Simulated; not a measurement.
**ZnH2O2: band gap under strain**

How does strain move the band edges of ZnH2O2 in the database structure, and do the functionals agree on it? States: +1.8 % equal strain in all directions.

The runs shown are made with an electronic-structure code. PAW datasets, plane waves. The values are computed, spin-unpolarised, and not measurements.

**1. The cell**

The unstrained cell was relaxed with r2SCAN+rVV10; in each strained cell the atoms were relaxed again with r2SCAN+rVV10. Names of k-points are those of the unstrained zone, where strain can split equivalent points. First state: +1.8 % equal strain in all directions.

Space group P-3m1 (No. 164), trigonal; conventional cell a = 3.233 Å, c = 4.608 Å, 8.34 Å³ an atom. Around Zn lie 6 O at 2.13 Å; around H lie 1 O at 0.97 Å; around O lie 1 H at 0.97 Å.

The structure in full:

```cif
data_structure
_symmetry_space_group_name_H-M 'P-3m1'
_symmetry_Int_Tables_number 164
_cell_length_a 3.2329
_cell_length_b 3.2329
_cell_length_c 4.6076
_cell_angle_alpha 90.000
_cell_angle_beta 90.000
_cell_angle_gamma 120.000
_cell_volume 41.70
loop_
_atom_site_label
_atom_site_type_symbol
_atom_site_symmetry_multiplicity
_atom_site_Wyckoff_symbol
_atom_site_fract_x
_atom_site_fract_y
_atom_site_fract_z
_atom_site_occupancy
Zn1 Zn 1 a 0.00000 0.00000 0.00000 1
H1 H 2 d 0.66667 0.33333 0.56949 1
O1 O 2 d 0.66667 0.33333 0.77896 1
```

From earlier runs on the unstrained cell: PBE 2.61 eV, r2SCAN 3.20 eV, HSE06 4.56 eV; a = 3.174 Å, c = 4.524 Å.

**2. +1.8 % equal strain in all directions: PBE**

The input, input.yaml:

```yaml
crystal:
  lattice:
    - [3.2328607647, 0.0, 0.0]
    - [-1.6164303823, 2.7997395491, 0.0]
    - [0.0, 0.0, 4.6076417111]
  atoms:
    - { symbol: Zn, position: [0.0, 0.0, 0.0] }
    - { symbol: H, position: [0.6666666667, 0.3333333333, 0.5694856407] }
    - { symbol: H, position: [0.3333333333, 0.6666666667, 0.4305143593] }
    - { symbol: O, position: [0.6666666667, 0.3333333333, 0.7789595314] }
    - { symbol: O, position: [0.3333333333, 0.6666666667, 0.2210404686] }
kpoints:
  mp_grid: { grid: [12, 12, 6] }
  band_path:
    path:
      - [0.0, 0.0, 0.0]
      - [0.5, 0.0, 0.0]
      - [0.3333333333, 0.3333333333, 0.0]
      - [0.0, 0.0, 0.5]
      - [0.5, 0.0, 0.5]
      - [0.3333333333, 0.3333333333, 0.5]
      - [0.0, 0.5, 0.0]
    npoints: 1
hamiltonian:
  xc: pbe
scf:
  occupations: { method: fermi_dirac, width: 0.02 }
  n_extra_bands: 5
output:
  forces: true
  stress: true
  eigenvalues: true
```

On the command line:

```
> dft run input.yaml --threads 4 --pin off --max-ram 4608MiB --backend cpu --events-out ev --progress --plain --runs-dir out
```

What it wrote, shortened:

```text
Warning: RAYON_NUM_THREADS=4 ignored (pool sized by the plan → 4); use --threads N
scf.n_extra_bands = 5 over 13 filled bands (N_el = 26.0): the run solves 18 bands
[...]
Pseudopotentials: kind: paw
Pseudopotential: Zn, paw, valence charge 12, recommended cutoff 420 eV (normal), Zn.paw
Pseudopotential: H, paw, valence charge 1, recommended cutoff 420 eV (normal), H.paw
Pseudopotential: O, paw, valence charge 6, recommended cutoff 420 eV (normal), O.paw
Functional definition: PBE
[...]
Crystal: 5 atoms, lattice volume = 41.705 Å³
Basis set: ecut = 420 eV, 807 PW (Γ), exchange–correlation on 48×48×64 points (8 copies of the dense FFT grid, shifted against one another)
Bands: 18, of which v1, the nominal top of the filled ones, is band 13 counted from 1 (12 counted from 0)
Symmetry: 12 space group operations
Space group: P-3m1 (ITA 164), of the structure as read, at distance tolerance 3.5e-5 Å
k-points: 100 of 864
[...]
SCF iter   1: F=—  HF=-4486.299660 eV  |F-HF|=—  |Δ(HF+E_count)|=         —  Δρ=1.80e-3  dr2=1.50e-3  ethr=1.77e-3  ⟨swp⟩=5.3  Hψ=8194  notcnv=0
[...]
SCF iter   6: F=-4486.300579 eV  HF=-4486.300579 eV  |F-HF|=6.06e-8  |Δ(HF+E_count)|=   2.76e-9  Δρ=2.11e-5  dr2=4.74e-8  ethr=3.85e-10  ⟨swp⟩=8.0  Hψ=8684  notcnv=0
[...]
NSCF: frozen V_eff on 7 k-points
SCF converged after 6 iterations
Free energy (F): -4486.300579 eV
[...]
E sigma→0 (E₀):  -4486.300579 eV
Fermi energy:    5.736856 eV
[...]
--- Forces (eV/Å), atoms counted from 1 ---
  atom   1  Zn    -0.00000000    -0.00000000     0.00000000
  atom   2  H     -0.00000000    -0.00000000    -0.34018020
  atom   3  H      0.00000000     0.00000000     0.34018020
  atom   4  O      0.00000000    -0.00000000     0.17920638
  atom   5  O     -0.00000000     0.00000000    -0.17920638
[...]
--- Stress (GPa, compression-positive) ---
        1.846252       0.000000       0.000000
       -0.000000       1.846252      -0.000000
        0.000000      -0.000000       5.237891
  P = ⅓ Tr σ = 2.9768 GPa (29.768 kbar)
--- Band table (eV; the first three rows and the last of 100) ---
  k-point 0: bands = ["-14.6782", "-13.3913", "-3.5578", "-0.3697", "-0.3697", "0.3746", "0.6215", "0.6215", "0.8372", "3.4136", "3.4136", "4.2489", "4.2489", "6.9377", "11.2147", "14.5393", "18.4482", "18.4482"]
[...]
```

Run time: 2.5 s. Hardware: 4 threads of Arm Neoverse N1, shared host; peak memory 0.37 GiB.

The PBE gap is 2.44 eV and indirect (M to Γ), with 2.69 eV as the least direct one.

Near the gap, in eV above the top of the last filled band v; c is the band after it:

| point | v−1 | v | c | c+1 |
| --- | --- | --- | --- | --- |
| Γ | -0.25 | -0.25 | 2.44 | 6.72 |
| M | -2.36 | 0.00 | 7.19 | 7.46 |
| K | -1.62 | -1.62 | 8.00 | 8.75 |
| A | -0.08 | -0.08 | 4.89 | 5.43 |
| L | -1.97 | -0.34 | 6.55 | 7.57 |
| H | -0.95 | -0.95 | 8.16 | 8.75 |

**3. +1.8 % equal strain in all directions: r2SCAN**

Changes to input.yaml since step 2:

```diff
@@ -24,5 +24,5 @@
 hamiltonian:
-  xc: pbe
+  xc: r2scan
 scf:
-  occupations: { method: fermi_dirac, width: 0.02 }
+  occupations: { method: fixed }
   n_extra_bands: 5
```

On the command line:

```
> dft run input.yaml --threads 4 --pin off --max-ram 4608MiB --backend cpu --events-out ev --progress --plain --runs-dir out
```

What it wrote, shortened:

```text
Warning: RAYON_NUM_THREADS=4 ignored (pool sized by the plan → 4); use --threads N
scf.n_extra_bands = 5 over 13 filled bands (N_el = 26.0): the run solves 18 bands
[...]
[... 1 set-up line as earlier in the session ...]
Pseudopotential: Zn, paw, valence charge 12, recommended cutoff 500 eV (meta_gga), Zn.paw
Pseudopotential: H, paw, valence charge 1, recommended cutoff 500 eV (meta_gga), H.paw
Pseudopotential: O, paw, valence charge 6, recommended cutoff 500 eV (meta_gga), O.paw
Functional definition: r2SCAN
[...]
Crystal: 5 atoms, lattice volume = 41.705 Å³
Basis set: ecut = 500 eV, 1043 PW (Γ), exchange–correlation on 96×96×144 points (64 copies of the dense FFT grid, shifted against one another)
Bands: 18, of which v1, the nominal top of the filled ones, is band 13 counted from 1 (12 counted from 0)
[... 2 set-up lines as earlier in the session ...]
[...]
NSCF: frozen V_eff on 7 k-points
SCF converged after 7 iterations
Free energy (F): -4495.787019 eV
[...]
E sigma→0 (E₀):  -4495.787019 eV
Fermi energy:    4.048285 eV
[...]
--- Forces (eV/Å), atoms counted from 1 ---
  atom   1  Zn    -0.00000000    -0.00000000     0.00000000
  atom   2  H     -0.00000000     0.00000000     0.07044387
  atom   3  H      0.00000000    -0.00000000    -0.07044387
  atom   4  O      0.00000000    -0.00000000    -0.06193259
  atom   5  O     -0.00000000     0.00000000     0.06193259
[...]
--- Stress (GPa, compression-positive) ---
       -3.246049       0.000000       0.000000
        0.000000      -3.246049      -0.000000
        0.000000      -0.000000      -1.190919
  P = ⅓ Tr σ = -2.5610 GPa (-25.610 kbar)
--- Band table (eV; the first three rows and the last of 100) ---
  k-point 0: bands = ["-16.0882", "-14.8310", "-4.0991", "-0.8658", "-0.8658", "-0.1545", "0.1799", "0.1799", "0.4009", "2.9352", "2.9352", "3.7995", "3.7995", "7.0645", "11.4329", "15.0027", "18.9706", "18.9706"]
[...]
```

Wall time 6 s (4 threads of Arm Neoverse N1, shared host); peak memory 0.47 GiB.

r2SCAN gives an indirect gap of 3.02 eV, from M to Γ; the least direct gap is 3.26 eV.

Stress along x, y, z: -3.25, -3.25, -1.19 GPa (compression positive).

**4. +1.8 % equal strain in all directions: HSE06**

Changes to input.yaml since step 3:

```diff
@@ -12,3 +12,3 @@
 kpoints:
-  mp_grid: { grid: [12, 12, 6] }
+  mp_grid: { grid: [6, 6, 4] }
   band_path:
@@ -24,3 +24,3 @@
 hamiltonian:
-  xc: r2scan
+  xc: hse06
 scf:
@@ -32 +32,5 @@
   eigenvalues: true
+  write_density: true
+  write_potential: true
+  elf: true
+  volumetric_format: npy
```

On the command line:

```
> dft run input.yaml --threads 4 --pin off --max-ram 4608MiB --backend cpu --events-out ev --progress --plain --runs-dir out
```

What it wrote, shortened:

```text
Warning: output.stress: scf.convergence.dr2_threshold = 1e-7 eV (the SCF's general default) is looser than the 5e-10 eV advised for a printed stress (1e-10 eV for each atom of the cell: 5). What an SCF threshold leaves in a stress goes as its square root, and in the free energy as the [...]
Warning: output.stress: scf.exx.energy_threshold = 1e-6 eV is looser than the 5e-8 eV advised for a stress under a hybrid functional (1e-8 eV for each atom of the cell: 5). Every SCF of the exchange loop can meet its threshold on dr2 while the loop round them stops early: no threshold on [...]
Warning: RAYON_NUM_THREADS=4 ignored (pool sized by the plan → 4); use --threads N
scf.n_extra_bands = 5 over 13 filled bands (N_el = 26.0): the run solves 18 bands
[...]
[... 4 set-up lines as earlier in the session ...]
Functional definition: HSE06
[...]
NSCF: frozen V_eff on 7 k-points
hybrid SCF converged: 2 outer / 12 inner (+2 warm-up), last move |dexx| = 9.07e-7 eV, tail = 2.23e-8 eV
Stability not checked: this state was not tested for a lower state beside it, because the functional holds exact exchange (a hybrid, or Hartree-Fock), whose exchange loop this test does not read (fock_operator; see scf.lower_state_search)
Free energy (F): -4486.124940 eV
Frozen-core exchange: fock
[...]
E sigma→0 (E₀):  -4486.124940 eV
Fermi energy:    3.091200 eV
[...]
--- Forces (eV/Å), atoms counted from 1 ---
  atom   1  Zn    -0.00000000     0.00000000     0.00000000
  atom   2  H     -0.00000000     0.00000000     0.28393940
  atom   3  H      0.00000000    -0.00000000    -0.28393940
  atom   4  O      0.00000000    -0.00000000    -0.28519278
  atom   5  O     -0.00000000     0.00000000     0.28519278
[...]
--- Stress (GPa, compression-positive) ---
       -1.755308      -0.000000       0.000000
       -0.000000      -1.755308      -0.000000
        0.000000      -0.000000      -1.152821
  P = ⅓ Tr σ = -1.5545 GPa (-15.545 kbar)
--- Band table (eV; the first three rows and the last of 24) ---
  k-point 0: bands = ["-17.4338", "-16.0809", "-5.2125", "-2.7668", "-2.7668", "-1.8661", "-1.8661", "-1.5162", "-0.9677", "2.1423", "2.1423", "2.7697", "2.7697", "7.4461", "11.7257", "15.6947", "19.3443", "19.3443"]
[...]
```

Wall time 46 s (4 threads of Arm Neoverse N1, shared host); peak memory 1.1 GiB.

The HSE06 gap is 4.35 eV and indirect (M to Γ), with 4.68 eV as the least direct one.

**5. What strain did**

Least gap in eV (negative: overlap), with the change from the unstrained cell in brackets:

| state | volume change (%) | PBE | r2SCAN | HSE06 |
| --- | --- | --- | --- | --- |
| +1.8 % equal strain in all directions | +5.6 | 2.44 (-0.17) | 3.02 (-0.18) | 4.35 (-0.21) |

In words: The HSE06 gap moves by -0.203 eV under +1.8 % equal strain in all directions. PBE and HSE06 differ by 1.95 eV on the unstrained gap, and by at most 0.04 eV on its change: the two disagree on the size of the gap but agree on its response to strain.
